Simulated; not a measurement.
# Does relaxation matter for the field gradients of CaBr2 with Cs replacing Ca?

Start: a supercell of CaBr2 (space group Pnnm) built from a Materials Project structure (computed, not necessarily an observed phase), with all atoms left at the host's positions.

Space group C2/m (No. 12); a = 19.1807, b = 8.7315, c = 13.3099 Å, β = 133.94°.

```
site  Wyckoff  site symmetry       x       y       z
  Cs       2a            2/m  0.0000  0.0000  0.0000
 Ca2       2b            2/m  0.0000  0.5000  0.0000
 Ca3       2d            2/m  0.5000  0.0000  0.5000
 Ca4       2c            2/m  0.0000  0.0000  0.5000
 Ca5       4e             -1  0.2500  0.7500  0.0000
 Ca7       4f             -1  0.7500  0.7500  0.5000
 Br9       4i              m  0.1637  0.0000  0.0260
Br10       4i              m  0.1637  0.5000  0.0260
Br11       4i              m  0.6637  0.0000  0.5260
Br12       4i              m  0.1637  0.0000  0.5260
Br17       8j              1  0.0863  0.7500  0.6985
Br19       8j              1  0.5863  0.7500  0.1985
```

One atom of each set is listed; the run and its k-mesh use a cell of 24 atoms with edges of 10.54, 10.54, 10.54 Å.

Level of theory: DFT, PBE, plane waves and PAW, scalar-relativistic, 420 eV cutoff, Γ-centred 3×3×3 k-points, Fermi–Dirac smearing 0.01 eV, cell charge -1.

The largest force at the start is 2.2 eV/Å. Relaxing the ions at fixed cell moves them by 0.517 Å at most (atom 24, Br) and 0.284 Å rms.

```csv
site,moved (Å),first shell before,first shell after,V_zz before (10²¹ V/m²),η before
Cs,0.000,6 Br at 2.90–2.91 Å,6 Br at 3.24–3.32 Å,-2.88,0.35
Ca2,0.000,6 Br at 2.90–2.91 Å,6 Br at 2.84–2.94 Å,0.84,0.76
Ca3,0.000,6 Br at 2.90–2.91 Å,6 Br at 2.90–2.96 Å,-0.56,0.58
Ca4,0.000,6 Br at 2.90–2.91 Å,6 Br at 2.89 Å,-0.57,0.61
Ca5,0.000,6 Br at 2.90–2.91 Å,6 Br at 2.77–2.96 Å,-1.39,0.36
Ca7,0.000,6 Br at 2.90–2.91 Å,6 Br at 2.80–2.95 Å,0.90,0.92
Br9,0.445,"2 Ca at 2.90 Å, 1 Cs at 2.91 Å","2 Ca at 2.77 Å, 1 Cs at 3.24 Å",7.96,0.89
Br10,0.272,3 Ca at 2.90–2.91 Å,3 Ca at 2.94 Å,-11.01,0.39
Br17,0.143,3 Ca at 2.90–2.91 Å,3 Ca at 2.89–2.96 Å,-12.39,0.44
Br19,0.517,"2 Ca at 2.90–2.91 Å, 1 Cs at 2.90 Å","2 Ca at 2.80–2.84 Å, 1 Cs at 3.32 Å",13.18,0.26
```

Task: What are V_zz and η after the relaxation?

Result: 

| site | V_zz after | η after | change of V_zz |
| --- | --- | --- | --- |
| Cs | 1.54 | 0.47 | – |
| Ca2 | -1.97 | 0.40 | – |
| Ca3 | -0.83 | 0.39 | -0.27 |
| Ca4 | 0.78 | 0.57 | – |
| Ca5 | -2.91 | 0.39 | -1.52 |
| Ca7 | -1.94 | 0.42 | – |
| Br9 | 7.51 | 0.81 | -0.45 |
| Br10 | -11.44 | 0.23 | -0.43 |
| Br17 | -12.57 | 0.47 | -0.18 |
| Br19 | 12.42 | 0.25 | -0.76 |

The largest change of V_zz along a kept axis is on Ca5, from -1.39 to -2.91. The whole tensor moves most on Cs, by 2.78 along its most changed direction. In per cent, |V_zz| changes by +47 to +110 on Ca, -6 to +4 on Br (all sites that start above 0.5, bar those whose gradient vanishes or changes sign or whose main axis turns by over 40°). Where |V_zz| stays above 0.1 and the axes keep their order, η moves most on Br10, from 0.39 to 0.23. On Ca3 V_xx and V_yy change places (or their axes turn by over 50°), so the two values of η hide a larger change. On Cs, Ca7, Ca2, Ca4 the largest principal value lies along another axis in the second run, so the two V_zz can't be compared directly. The table leaves out 2 of the 12 sites, with |V_zz| up to 13.31; their tensors move by 0.90 at most along any direction. The statements above cover all sites. The host's own positions weren't relaxed first, so part of the change far from the defect can be the host's relaxation.

The defect repeats with the cell of 24 atoms, so it feels its images: sites between two images don't show the values beside a lone defect, and zeros or small values of η there can come from the images' arrangement. Br and Ca carry a gradient in the pure host already, so the values there aren't the defect's effect alone. A uniform background compensates the cell's charge. Without spin–orbit coupling (the program notes it for Cs) the gradients can shift by some per cent, and by up to a factor of two, as the program warns.
Before: The neighbours have not yet relaxed around the defect (largest force 2.2 eV/Å), so a real crystal will differ.
After: The relaxation keeps the site symmetry 2/m of the start, so the impurity can't leave its site; a start off the site could end lower.

Run times: of two timed runs behind this (inputs of 24 atoms), the shorter took 1.8 min of wall time and the longer 6.1 min, on one thread of Arm Neoverse V1. Launch command: `dft run input.yaml --threads 1 --pin off --max-ram 3072MiB --backend cpu --events-out ev --progress --plain --runs-dir out`. The machines were shared, and the program was a development build.
